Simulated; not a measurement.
ClF (P2_1/c) by several functionals

All numbers come from an electronic-structure code. No spin polarisation and no zero-point or thermal motion.

The cell is an 8-atom cell of ClF (P2_1/c) from a materials database; cell and atoms were relaxed with r2SCAN+rVV10. It is monoclinic, P2_1/c (No. 14); conventional cell a = 6.145 Å, b = 3.767 Å, c = 6.324 Å, β = 104.6°, 17.70 Å³ an atom. Cl has 1 F at 1.66 Å; F has 1 Cl at 1.66 Å.

On this one geometry the levels give:

| level | k mesh | gap (eV) | kind | edges | least direct gap (eV) | rough cost |
| --- | --- | --- | --- | --- | --- | --- |
| PBE | 4×8×4 | 1.99 | direct | Y₂ | 1.99 | 50 core-seconds |
| r2SCAN | 4×8×4 | 2.41 | direct | Y₂ | 2.41 | 70 core-seconds |
| HSE06 | 4×4×4 | 3.80 | indirect | Γ → Y₂ | 3.81 | 16 core-minutes |
| PBE0 | 4×4×4 | 4.58 | indirect | Γ → Y₂ | 4.58 | 17 core-minutes |

PBE: smearing of 0.02 eV; the others have fixed occupations.
Wave cutoffs: 420 eV, 500 eV (r2SCAN).
Costs come from shared machines and give only the order; PBE's includes the band path. The runs had 4 threads of Intel(R) Xeon(R) Processor @ 2.50GHz (Skylake/Cascade Lake) (shared host).

The HSE06 gap is indirect, 3.80 eV (Γ to Y₂), below the direct gap of 3.81 eV at Y₂. Least and direct gap differ so little that the kind isn't settled.

r2SCAN covers 23 % of the step from PBE to HSE06, while HSE06 needs about 14 times r2SCAN's rough cost (on a coarser mesh). Direct and least gap lie within 0.04 eV at some levels, so the kind of gap isn't settled.

The meshes of the hybrids are coarse, so their gaps aren't converged to the digits shown.
